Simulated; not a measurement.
**Calculated 17O NMR of the central transition for PNO**

Cell: a Materials Project structure (computed, not necessarily an observed phase).

```cif
data_PNO
_symmetry_space_group_name_H-M 'Cc'
_symmetry_Int_Tables_number 9
_cell_length_a 13.3579
_cell_length_b 4.8216
_cell_length_c 8.6407
_cell_angle_alpha 90.000
_cell_angle_beta 127.696
_cell_angle_gamma 90.000
loop_
_atom_site_label
_atom_site_type_symbol
_atom_site_symmetry_multiplicity
_atom_site_Wyckoff_symbol
_atom_site_fract_x
_atom_site_fract_y
_atom_site_fract_z
P1 P 4 a 0.3326 0.2711 0.3330
P2 P 4 a 0.6644 0.2542 0.1641
P5 P 4 a 0.4992 0.5225 0.2484
N7 N 4 a 0.7084 0.9458 0.2159
N9 N 4 a 0.4298 0.2957 0.5603
N10 N 4 a 0.5708 0.3122 0.9426
O13 O 4 a 0.4046 0.2967 0.2357
O14 O 4 a 0.5994 0.3137 0.2665
O17 O 4 a 0.2908 0.9493 0.2836
```

One atom of each set is listed; the run and its k-mesh use a cell of 18 atoms with edges of 7.10, 7.10, 8.64 Å.

Level of theory: DFT, PBE, plane waves and PAW, scalar-relativistic, 420 eV cutoff, Γ-centred 5×5×4 k-points, Fermi–Dirac smearing 0.02 eV.

17O has I = 5/2 and Q = -25.58 mb (Pyykkö 2018); at 9.4 T its Larmor frequency is ν₀ = 54.3 MHz. Only the quadrupole interaction is simulated: positions count from each site's isotropic chemical shift, and shift anisotropy, dipolar and J coupling are left out.

Task: What does the 17O spectrum (static powder) show for each site?

Result: 

| site | first shell | C_Q (MHz) | η | P_Q (MHz) | δ_QIS (ppm) | breadth (kHz) |
| --- | --- | --- | --- | --- | --- | --- |
| O13 | 2 P at 1.62 Å, angle 134° | -8.87 | 0.42 | 9.13 | -170 | 62.3 |
| O14 | 2 P at 1.60 Å, angle 140° | -8.77 | 0.27 | 8.88 | -160 | 54.8 |
| O17 | 2 P at 1.62–1.63 Å, angle 141° | -9.31 | 0.25 | 9.41 | -180 | 61.0 |

δ_QIS = −(ν_Q²/30ν₀²)[I(I+1) − 3/4](1 + η²/3) × 10⁶ ppm with ν_Q = 3|C_Q|/[2I(2I−1)]; it falls as 1/B₀² in ppm, and the breadth as 1/B₀ in kHz.

At O13, O14 and O17 V_zz runs parallel to the line that joins its two neighbours (within 3°) in each case.

The run took 69 s of wall time (69 s of CPU time) and 0.64 GiB at its peak, on 1 thread of Arm Neoverse V2 (aarch64; 8 cores open to the job, memory cap 2.5 GiB, no GPU), a shared host with a load of 0.6 a core.
